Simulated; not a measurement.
**GeS: a sublattice displacement scan**

Aim: for GeS, map the energy as every S atom is pushed off its site.

Method: DFT PBEsol, scalar-relativistic, plane waves, PAW.

### Step 1. The structure to begin with

The structure is orthorhombic, space group Cmcm (No. 63). Conventional cell: a = 3.868 Å, b = 11.058 Å, c = 3.862 Å, α = 90.00°, β = 90.00°, γ = 90.00°. Ge (site symmetry m2m) has 1 S at 2.35 Å as nearest neighbours. Around S (site symmetry m2m) lie 1 Ge at 2.35 Å.

Coordinates:

```
CELL_PARAMETERS angstrom
1.93412 -5.52900 0.00000
1.93412 5.52900 0.00000
0.00000 0.00000 3.86175
ATOMIC_POSITIONS crystal
Ge 0.86170 0.13830 0.25000
Ge 0.13830 0.86170 0.75000
S 0.64910 0.35090 0.25000
S 0.35090 0.64910 0.75000
```

It goes back to an entry of the Materials Project, which need not be the stable form.

No relaxation comes first: the listed cell is the starting point.

### Step 2. The reference cell

The reference gives a free energy of -10277.8102 eV, pressure -1.80 GPa, largest force 0.167 eV/Å and gap on the mesh 0.56 eV. It was computed beforehand with the settings of the runs below.

### Step 3. Next: a sublattice displacement scan

Every S atom is moved by x along the Cartesian unit vector (0.707, -0.707, 0.000); the cell and all other atoms stay fixed. Forces below are components along that vector, summed over the moved atoms.

### Step 4. Point x = -0.500 Å

input.yaml

```yaml
crystal:
  lattice:
    - [1.9341189539, -5.5289978241, 0.0]
    - [1.9341189539, 5.5289978241, 0.0]
    - [0.0, 0.0, 3.86175071]
  atoms:
    - { symbol: Ge, position: [0.86169985, 0.13830015, 0.25] }
    - { symbol: Ge, position: [0.13830015, 0.86169985, 0.75] }
    - { symbol: S, position: [0.5257249919, 0.2914768457, 0.25] }
    - { symbol: S, position: [0.2275315519, 0.5896702857, 0.75] }
basis:
  ecutwfc: 350.0
kpoints:
  mp_grid: { grid: [10, 10, 10] }
hamiltonian:
  xc: pbesol
scf:
  occupations: { method: gaussian, width: 0.05 }
output:
  forces: true
  stress: true
  eigenvalues: true
```

On the command line:

```bash
$ dft run input.yaml --threads 1 --pin off --max-ram 2560MiB --backend cpu --events-out ev --progress --plain --runs-dir out
```

Standard output, cut to the lines that bear on the results:

```text
Warning: basis.ecutwfc = 350 eV is below the records' recommended 420 eV, and the density's cutoff is lower with it unless basis.ecutrho_ratio is high enough to keep the records' density cutoff: compare with a run at a higher cutoff
Warning: RAYON_NUM_THREADS=1 ignored (pool sized by the plan → 1); use --threads N
[...]
Pseudopotentials: kind: paw
Pseudopotential: Ge, paw, valence charge 14, recommended cutoff 420 eV (normal), Ge.paw
Pseudopotential: S, paw, valence charge 6, recommended cutoff 420 eV (normal), S.paw
Functional definition: PBEsol
[...]
Crystal: 4 atoms, lattice volume = 82.593 Å³
Basis set: ecut = 350 eV, 1211 PW (Γ), exchange–correlation on 72×72×48 points (8 copies of the dense FFT grid, shifted against one another)
Bands: 24, of which v1, the nominal top of the filled ones, is band 20 counted from 1 (19 counted from 0)
Symmetry: 2 space group operations
Space group: Pm (ITA 6), of the structure as read, at distance tolerance 4.4e-5 Å
k-points: 312 of 1000 (time reversal used)
[...]
SCF iter   1: F=—  HF=-10276.913270 eV  |F-HF|=—  |Δ(HF+E_count)|=         —  Δρ=5.14e-3  dr2=3.17e-2  ethr=1.77e-3  ⟨swp⟩=6.0  Hψ=34122  notcnv=0
[...]
SCF iter   8: F=-10276.901930 eV  HF=-10276.901930 eV  |F-HF|=1.80e-8  |Δ(HF+E_count)|=   9.65e-8  Δρ=5.43e-6  dr2=3.34e-8  ethr=2.50e-10  ⟨swp⟩=4.0  Hψ=26107  notcnv=0
[...]
SCF converged after 8 iterations
Free energy (F): -10276.901930 eV
[...]
E sigma→0 (E₀):  -10276.901810 eV
Entropy (-TS):   -0.000240 eV (-0.060 meV/atom)
Fermi energy:    8.007232 eV
[...]
--- Forces (eV/Å), atoms counted from 1 ---
  atom   1  Ge    -0.01818027     0.53409221     0.00000000
  atom   2  Ge     0.35821274     5.46304734     0.00000000
  atom   3  S      0.08489740    -0.93121210     0.00000000
  atom   4  S     -0.42494181    -5.06591489     0.00000000
[...]
--- Stress (GPa, compression-positive) ---
        0.686542       2.159326      -0.000000
        2.159324      11.748393      -0.000000
       -0.000000      -0.000000      -2.473152
  P = ⅓ Tr σ = 3.3206 GPa (33.206 kbar)
--- Band table (eV; the first three rows and the last of 312) ---
  k-point 0: bands = ["-17.5623", "-17.5601", "-17.5363", "-17.5280", "-17.5224", "-16.7051", "-16.6335", "-16.6260", "-16.5827", "-16.5770", "-7.6803", "-4.8751", "-0.7544", "2.3925", "2.8584", "3.0448", "3.8592", "5.3751", "5.3808", "6.8315", "10.0639", "10.7012", "11.3337", "11.5200"]
[...]
```

It took 14 s on 1 thread of AMD EPYC 9R45 (Zen 5), shared host; peak memory 0.71 GiB.

### Step 5. Point x = 0.375 Å

Changes to input.yaml since step 4:

```diff
@@ -8,4 +8,4 @@
     - { symbol: Ge, position: [0.13830015, 0.86169985, 0.75] }
-    - { symbol: S, position: [0.5257249919, 0.2914768457, 0.25] }
-    - { symbol: S, position: [0.2275315519, 0.5896702857, 0.75] }
+    - { symbol: S, position: [0.7416255161, 0.3954731057, 0.25] }
+    - { symbol: S, position: [0.4434320761, 0.6936665457, 0.75] }
 basis:
```

On the command line:

```bash
$ dft run input.yaml --threads 1 --pin off --max-ram 2560MiB --backend cpu --events-out ev --progress --plain --runs-dir out
```

Standard output, cut to the lines that bear on the results:

```text
[...]
SCF converged after 7 iterations
Free energy (F): -10277.326767 eV
[...]
E sigma→0 (E₀):  -10277.326693 eV
Entropy (-TS):   -0.000148 eV (-0.037 meV/atom)
Fermi energy:    7.883401 eV
[...]
--- Forces (eV/Å), atoms counted from 1 ---
  atom   1  Ge    -0.23625265    -3.59540810     0.00000000
  atom   2  Ge    -0.08407337    -0.69411480     0.00000000
  atom   3  S      0.25087424     3.40042805     0.00000000
  atom   4  S      0.06945796     0.88909147     0.00000000
[...]
--- Stress (GPa, compression-positive) ---
       -0.478532       0.769156      -0.000000
        0.769156       6.501851      -0.000000
       -0.000000      -0.000000      -2.608863
  P = ⅓ Tr σ = 1.1382 GPa (11.382 kbar)
--- Band table (eV; the first three rows and the last of 312) ---
  k-point 0: bands = ["-17.4807", "-17.4784", "-17.4488", "-17.4409", "-17.4358", "-16.7010", "-16.6761", "-16.6738", "-16.6238", "-16.6185", "-7.4735", "-4.8037", "-0.4106", "2.2297", "2.7370", "3.2202", "3.7945", "5.3300", "5.4896", "6.8630", "10.3986", "11.0343", "11.6596", "11.7553"]
[...]
```

Run time: 14 s. Hardware: 1 thread of AMD EPYC 9R45 (Zen 5), shared host; peak memory 0.72 GiB.

### Step 6. x = -0.250 Å

Changes to input.yaml since step 5:

```diff
@@ -8,4 +8,4 @@
     - { symbol: Ge, position: [0.13830015, 0.86169985, 0.75] }
-    - { symbol: S, position: [0.7416255161, 0.3954731057, 0.25] }
-    - { symbol: S, position: [0.4434320761, 0.6936665457, 0.75] }
+    - { symbol: S, position: [0.5874108559, 0.3211900629, 0.25] }
+    - { symbol: S, position: [0.2892174159, 0.6193835029, 0.75] }
 basis:
```

On the command line:

```bash
$ dft run input.yaml --threads 1 --pin off --max-ram 2560MiB --backend cpu --events-out ev --progress --plain --runs-dir out
```

Standard output, cut to the lines that bear on the results:

```text
Warning: basis.ecutwfc = 350 eV is below the records' recommended 420 eV, and the density's cutoff is lower with it unless basis.ecutrho_ratio is high enough to keep the records' density cutoff: compare with a run at a higher cutoff
Warning: RAYON_NUM_THREADS=1 ignored (pool sized by the plan → 1); use --threads N
[...]
Pseudopotentials: kind: paw
Pseudopotential: Ge, paw, valence charge 14, recommended cutoff 420 eV (normal), Ge.paw
Pseudopotential: S, paw, valence charge 6, recommended cutoff 420 eV (normal), S.paw
Functional definition: PBEsol
[...]
Crystal: 4 atoms, lattice volume = 82.593 Å³
Basis set: ecut = 350 eV, 1211 PW (Γ), exchange–correlation on 72×72×48 points (8 copies of the dense FFT grid, shifted against one another)
Bands: 24, of which v1, the nominal top of the filled ones, is band 20 counted from 1 (19 counted from 0)
Symmetry: 2 space group operations
Space group: Pm (ITA 6), of the structure as read, at distance tolerance 4.4e-5 Å
k-points: 312 of 1000 (time reversal used)
[...]
SCF iter   1: F=—  HF=-10277.615250 eV  |F-HF|=—  |Δ(HF+E_count)|=         —  Δρ=4.24e-3  dr2=2.26e-2  ethr=1.77e-3  ⟨swp⟩=5.7  Hψ=33343  notcnv=0
[...]
SCF iter   7: F=-10277.607591 eV  HF=-10277.607591 eV  |F-HF|=1.23e-8  |Δ(HF+E_count)|=   9.87e-8  Δρ=4.50e-6  dr2=1.19e-8  ethr=2.50e-10  ⟨swp⟩=4.0  Hψ=24911  notcnv=0
[...]
SCF converged after 7 iterations
Free energy (F): -10277.607591 eV
[...]
E sigma→0 (E₀):  -10277.607591 eV
Entropy (-TS):   -0.000000 eV (-0.000 meV/atom)
Fermi energy:    7.792820 eV
[...]
--- Forces (eV/Å), atoms counted from 1 ---
  atom   1  Ge     0.12733445     0.65659811     0.00000000
  atom   2  Ge     0.18218010     2.07197098     0.00000000
  atom   3  S     -0.13521187    -0.70679545     0.00000000
  atom   4  S     -0.17430470    -2.02174632     0.00000000
[...]
--- Stress (GPa, compression-positive) ---
       -1.419804       0.167447      -0.000000
        0.167447       2.509381      -0.000000
       -0.000000      -0.000000      -2.517435
  P = ⅓ Tr σ = -0.4760 GPa (-4.760 kbar)
--- Band table (eV; the first three rows and the last of 312) ---
[... band rows left out ...]
[...]
```

It took 12 s on 1 thread of AMD EPYC 9R45 (Zen 5), shared host; peak memory 0.71 GiB.

### Step 7. x = 0.125 Å

Changes to input.yaml since step 6:

```diff
@@ -8,4 +8,4 @@
     - { symbol: Ge, position: [0.13830015, 0.86169985, 0.75] }
-    - { symbol: S, position: [0.5874108559, 0.3211900629, 0.25] }
-    - { symbol: S, position: [0.2892174159, 0.6193835029, 0.75] }
+    - { symbol: S, position: [0.679939652, 0.3657598886, 0.25] }
+    - { symbol: S, position: [0.381746212, 0.6639533286, 0.75] }
 basis:
```

On the command line:

```bash
$ dft run input.yaml --threads 1 --pin off --max-ram 2560MiB --backend cpu --events-out ev --progress --plain --runs-dir out
```

Standard output, cut to the lines that bear on the results:

```text
[...]
SCF converged after 7 iterations
Free energy (F): -10277.761835 eV
[...]
E sigma→0 (E₀):  -10277.761835 eV
Fermi energy:    7.738498 eV
[...]
--- Forces (eV/Å), atoms counted from 1 ---
  atom   1  Ge    -0.10790193    -0.91559677     0.00000000
  atom   2  Ge    -0.09492861    -0.40064114     0.00000000
  atom   3  S      0.10252495     0.94916539     0.00000000
  atom   4  S      0.10030765     0.36705465     0.00000000
[...]
--- Stress (GPa, compression-positive) ---
       -2.064278       0.011577      -0.000000
        0.011577       0.008768      -0.000000
       -0.000000      -0.000000      -2.349139
  P = ⅓ Tr σ = -1.4682 GPa (-14.682 kbar)
--- Band table (eV; the first three rows and the last of 312) ---
  k-point 0: bands = ["-17.2336", "-17.2299", "-17.1833", "-17.1784", "-17.1768", "-16.9299", "-16.9266", "-16.8902", "-16.8677", "-16.8668", "-7.1927", "-4.7308", "0.1576", "1.8903", "2.5819", "3.4538", "3.7282", "5.1951", "5.6260", "6.9470", "10.9340", "11.6911", "12.2003", "12.2959"]
[...]
```

It took 14 s on 1 thread of AMD EPYC 9R45 (Zen 5), shared host; peak memory 0.71 GiB.

### Step 8. Point x = 0.438 Å

Changes to input.yaml since step 7:

```diff
@@ -8,4 +8,4 @@
     - { symbol: Ge, position: [0.13830015, 0.86169985, 0.75] }
-    - { symbol: S, position: [0.679939652, 0.3657598886, 0.25] }
-    - { symbol: S, position: [0.381746212, 0.6639533286, 0.75] }
+    - { symbol: S, position: [0.7570469821, 0.40290141, 0.25] }
+    - { symbol: S, position: [0.4588535421, 0.70109485, 0.75] }
 basis:
```

On the command line:

```bash
$ dft run input.yaml --threads 1 --pin off --max-ram 2560MiB --backend cpu --events-out ev --progress --plain --runs-dir out
```

Standard output, cut to the lines that bear on the results:

```text
Warning: basis.ecutwfc = 350 eV is below the records' recommended 420 eV, and the density's cutoff is lower with it unless basis.ecutrho_ratio is high enough to keep the records' density cutoff: compare with a run at a higher cutoff
Warning: RAYON_NUM_THREADS=1 ignored (pool sized by the plan → 1); use --threads N
[...]
Pseudopotentials: kind: paw
Pseudopotential: Ge, paw, valence charge 14, recommended cutoff 420 eV (normal), Ge.paw
Pseudopotential: S, paw, valence charge 6, recommended cutoff 420 eV (normal), S.paw
Functional definition: PBEsol
[...]
Crystal: 4 atoms, lattice volume = 82.593 Å³
Basis set: ecut = 350 eV, 1211 PW (Γ), exchange–correlation on 72×72×48 points (8 copies of the dense FFT grid, shifted against one another)
Bands: 24, of which v1, the nominal top of the filled ones, is band 20 counted from 1 (19 counted from 0)
Symmetry: 2 space group operations
Space group: Pm (ITA 6), of the structure as read, at distance tolerance 4.4e-5 Å
k-points: 312 of 1000 (time reversal used)
[...]
SCF iter   1: F=—  HF=-10277.143258 eV  |F-HF|=—  |Δ(HF+E_count)|=         —  Δρ=4.91e-3  dr2=2.88e-2  ethr=1.77e-3  ⟨swp⟩=5.9  Hψ=34050  notcnv=0
[...]
SCF iter   8: F=-10277.133056 eV  HF=-10277.133056 eV  |F-HF|=2.40e-8  |Δ(HF+E_count)|=   9.38e-8  Δρ=5.34e-6  dr2=3.97e-8  ethr=2.50e-10  ⟨swp⟩=4.0  Hψ=25950  notcnv=0
[...]
SCF converged after 8 iterations
Free energy (F): -10277.133056 eV
[...]
E sigma→0 (E₀):  -10277.132953 eV
Entropy (-TS):   -0.000207 eV (-0.052 meV/atom)
Fermi energy:    7.944183 eV
[...]
--- Forces (eV/Å), atoms counted from 1 ---
  atom   1  Ge    -0.28093456    -4.48850260     0.00000000
  atom   2  Ge    -0.03845277    -0.63340999     0.00000000
  atom   3  S      0.31799502     4.19687477     0.00000000
  atom   4  S      0.00140064     0.92503996     0.00000000
[...]
--- Stress (GPa, compression-positive) ---
        0.072064       1.341857      -0.000000
        1.341856       9.000527      -0.000000
       -0.000000      -0.000000      -2.605178
  P = ⅓ Tr σ = 2.1558 GPa (21.558 kbar)
--- Band table (eV; the first three rows and the last of 312) ---
[... band rows left out ...]
[...]
```

Run time: 14 s. Hardware: 1 thread of AMD EPYC 9R45 (Zen 5), shared host; peak memory 0.71 GiB.

### Step 9. x = 0.312 Å

Changes to input.yaml since step 8:

```diff
@@ -8,4 +8,4 @@
     - { symbol: Ge, position: [0.13830015, 0.86169985, 0.75] }
-    - { symbol: S, position: [0.7570469821, 0.40290141, 0.25] }
-    - { symbol: S, position: [0.4588535421, 0.70109485, 0.75] }
+    - { symbol: S, position: [0.7262040501, 0.3880448014, 0.25] }
+    - { symbol: S, position: [0.4280106101, 0.6862382414, 0.75] }
 basis:
```

On the command line:

```bash
$ dft run input.yaml --threads 1 --pin off --max-ram 2560MiB --backend cpu --events-out ev --progress --plain --runs-dir out
```

Standard output, cut to the lines that bear on the results:

```text
[...]
SCF converged after 7 iterations
Free energy (F): -10277.484349 eV
[...]
E sigma→0 (E₀):  -10277.484343 eV
Entropy (-TS):   -0.000012 eV (-0.003 meV/atom)
Fermi energy:    7.833521 eV
[...]
--- Forces (eV/Å), atoms counted from 1 ---
  atom   1  Ge    -0.20772825    -2.78825484     0.00000000
  atom   2  Ge    -0.11451774    -0.70252410     0.00000000
  atom   3  S      0.20720732     2.67399515     0.00000000
  atom   4  S      0.11504814     0.81677981     0.00000000
[...]
--- Stress (GPa, compression-positive) ---
       -0.977272       0.391318      -0.000000
        0.391319       4.327543      -0.000000
       -0.000000      -0.000000      -2.574567
  P = ⅓ Tr σ = 0.2586 GPa (2.586 kbar)
--- Band table (eV; the first three rows and the last of 312) ---
  k-point 0: bands = ["-17.4274", "-17.4247", "-17.3910", "-17.3840", "-17.3793", "-16.7298", "-16.7227", "-16.7203", "-16.6683", "-16.6640", "-7.3830", "-4.7772", "-0.2448", "2.1415", "2.6846", "3.2961", "3.7702", "5.2936", "5.5360", "6.8857", "10.5607", "11.2042", "11.8156", "11.8892"]
[...]
```

Run time: 13 s. Hardware: 1 thread of AMD EPYC 9R45 (Zen 5), shared host; peak memory 0.71 GiB.

### Step 10. Point x = 0.188 Å

Changes to input.yaml since step 9:

```diff
@@ -8,4 +8,4 @@
     - { symbol: Ge, position: [0.13830015, 0.86169985, 0.75] }
-    - { symbol: S, position: [0.7262040501, 0.3880448014, 0.25] }
-    - { symbol: S, position: [0.4280106101, 0.6862382414, 0.75] }
+    - { symbol: S, position: [0.695361118, 0.3731881928, 0.25] }
+    - { symbol: S, position: [0.397167678, 0.6713816328, 0.75] }
 basis:
```

On the command line:

```bash
$ dft run input.yaml --threads 1 --pin off --max-ram 2560MiB --backend cpu --events-out ev --progress --plain --runs-dir out
```

Standard output, cut to the lines that bear on the results:

```text
Warning: basis.ecutwfc = 350 eV is below the records' recommended 420 eV, and the density's cutoff is lower with it unless basis.ecutrho_ratio is high enough to keep the records' density cutoff: compare with a run at a higher cutoff
Warning: RAYON_NUM_THREADS=1 ignored (pool sized by the plan → 1); use --threads N
[...]
Pseudopotentials: kind: paw
Pseudopotential: Ge, paw, valence charge 14, recommended cutoff 420 eV (normal), Ge.paw
Pseudopotential: S, paw, valence charge 6, recommended cutoff 420 eV (normal), S.paw
Functional definition: PBEsol
[...]
Crystal: 4 atoms, lattice volume = 82.593 Å³
Basis set: ecut = 350 eV, 1211 PW (Γ), exchange–correlation on 72×72×48 points (8 copies of the dense FFT grid, shifted against one another)
Bands: 24, of which v1, the nominal top of the filled ones, is band 20 counted from 1 (19 counted from 0)
Symmetry: 2 space group operations
Space group: Pm (ITA 6), of the structure as read, at distance tolerance 4.4e-5 Å
k-points: 312 of 1000 (time reversal used)
[...]
SCF iter   1: F=—  HF=-10277.706331 eV  |F-HF|=—  |Δ(HF+E_count)|=         —  Δρ=4.10e-3  dr2=2.15e-2  ethr=1.77e-3  ⟨swp⟩=5.6  Hψ=32973  notcnv=0
[...]
SCF iter   7: F=-10277.699124 eV  HF=-10277.699124 eV  |F-HF|=1.07e-8  |Δ(HF+E_count)|=   8.81e-8  Δρ=4.10e-6  dr2=9.71e-9  ethr=2.50e-10  ⟨swp⟩=4.0  Hψ=24394  notcnv=0
[...]
SCF converged after 7 iterations
Free energy (F): -10277.699124 eV
[...]
E sigma→0 (E₀):  -10277.699124 eV
Fermi energy:    7.759378 eV
[...]
--- Forces (eV/Å), atoms counted from 1 ---
  atom   1  Ge    -0.15029796    -1.44826272     0.00000000
  atom   2  Ge    -0.12074171    -0.55725672     0.00000000
  atom   3  S      0.14172511     1.44723500     0.00000000
  atom   4  S      0.12931664     0.55826225     0.00000000
[...]
--- Stress (GPa, compression-positive) ---
       -1.787331       0.055288      -0.000000
        0.055288       1.062009      -0.000000
       -0.000000      -0.000000      -2.433836
  P = ⅓ Tr σ = -1.0531 GPa (-10.531 kbar)
--- Band table (eV; the first three rows and the last of 312) ---
[... band rows left out ...]
[...]
```

Run time: 13 s. Hardware: 1 thread of AMD EPYC 9R45 (Zen 5), shared host; peak memory 0.71 GiB.

### Step 11. x = 0.062 Å

Changes to input.yaml since step 10:

```diff
@@ -8,4 +8,4 @@
     - { symbol: Ge, position: [0.13830015, 0.86169985, 0.75] }
-    - { symbol: S, position: [0.695361118, 0.3731881928, 0.25] }
-    - { symbol: S, position: [0.397167678, 0.6713816328, 0.75] }
+    - { symbol: S, position: [0.664518186, 0.3583315843, 0.25] }
+    - { symbol: S, position: [0.366324746, 0.6565250243, 0.75] }
 basis:
```

On the command line:

```bash
$ dft run input.yaml --threads 1 --pin off --max-ram 2560MiB --backend cpu --events-out ev --progress --plain --runs-dir out
```

Standard output, cut to the lines that bear on the results:

```text
Warning: basis.ecutwfc = 350 eV is below the records' recommended 420 eV, and the density's cutoff is lower with it unless basis.ecutrho_ratio is high enough to keep the records' density cutoff: compare with a run at a higher cutoff
Warning: RAYON_NUM_THREADS=1 ignored (pool sized by the plan → 1); use --threads N
[...]
Pseudopotentials: kind: paw
Pseudopotential: Ge, paw, valence charge 14, recommended cutoff 420 eV (normal), Ge.paw
Pseudopotential: S, paw, valence charge 6, recommended cutoff 420 eV (normal), S.paw
Functional definition: PBEsol
[...]
Crystal: 4 atoms, lattice volume = 82.593 Å³
Basis set: ecut = 350 eV, 1211 PW (Γ), exchange–correlation on 72×72×48 points (8 copies of the dense FFT grid, shifted against one another)
Bands: 24, of which v1, the nominal top of the filled ones, is band 20 counted from 1 (19 counted from 0)
Symmetry: 2 space group operations
Space group: Pm (ITA 6), of the structure as read, at distance tolerance 4.4e-5 Å
k-points: 312 of 1000 (time reversal used)
[...]
SCF iter   7: F=-10277.798280 eV  HF=-10277.798280 eV  |F-HF|=1.02e-9  |Δ(HF+E_count)|=   8.39e-8  Δρ=2.58e-6  dr2=3.73e-9  ethr=2.50e-10  ⟨swp⟩=4.0  Hψ=24453  notcnv=0
the search or the solves at the SCF's close seem to have found levels that the self-consistency loop had missed (the run counts 1). By its estimate they hold under 1e-12 electrons; where the run keeps them, the occupations were computed again with them
[...]
SCF converged after 7 iterations
Free energy (F): -10277.798280 eV
[...]
E sigma→0 (E₀):  -10277.798280 eV
Fermi energy:    7.723962 eV
[...]
--- Forces (eV/Å), atoms counted from 1 ---
  atom   1  Ge    -0.05605543    -0.47015712     0.00000000
  atom   2  Ge    -0.05280443    -0.18142689     0.00000000
  atom   3  S      0.05444457     0.52418728     0.00000000
  atom   4  S      0.05441659     0.12739635     0.00000000
[...]
--- Stress (GPa, compression-positive) ---
       -2.236840       0.000877      -0.000000
        0.000877      -0.631436      -0.000000
       -0.000000      -0.000000      -2.287112
  P = ⅓ Tr σ = -1.7185 GPa (-17.185 kbar)
--- Band table (eV; the first three rows and the last of 312) ---
[... band rows left out ...]
[...]
```

Run time: 17 s. Hardware: 1 thread of AMD EPYC 9R45 (Zen 5), shared host; peak memory 0.72 GiB.

### Step 12. All points together

The scan, with free energies counted from the undisturbed cell:

```tsv
x (Å)	ΔE (meV/cell)	force on the moved atoms (eV/Å)	pressure (GPa)	gap on the mesh (eV)
-0.500	908.3	4.000	3.3	0.00
-0.250	202.6	1.710	-0.5	0.28
0.000	0.0	0.000	-1.8	0.56
0.062	11.9	-0.384	-1.7	0.54
0.125	48.4	-0.787	-1.5	0.48
0.188	111.1	-1.226	-1.1	0.40
0.312	325.9	-2.241	0.3	0.15
0.375	483.5	-2.807	1.1	0.00
0.438	677.2	-3.396	2.2	0.00
```

Not run, since symmetry makes them alike: 0.500 repeats -0.500, -0.375 repeats 0.375, 0.250 repeats -0.250, -0.125 repeats 0.125. Energy, pressure and gap are the same there.

Where the gap reads zero, the mesh chosen for the insulator is on the coarse side.

### Step 13. What came out

```
                                                        quantity                                      value
force constant along x, from the points at -0.250, 0 and 0.062 Å  6.28 eV/Å² for the 2 moved atoms together
```

Cutoff, mesh or smearing here differ from converged choices, so read the numbers with care. The restoring force grows by 6.28 eV/Å per Å near the site for the 2 atoms together, 3.14 on average. The step of 0.25 Å is wide, so anharmonic terms mix in. The undisturbed cell stays the lowest of the sampled points. The gap on the mesh, 0.56 eV at the start, reads zero at x = -0.500. In some runs cutoff or mesh lie under the advised values, so their numbers carry a basis error.
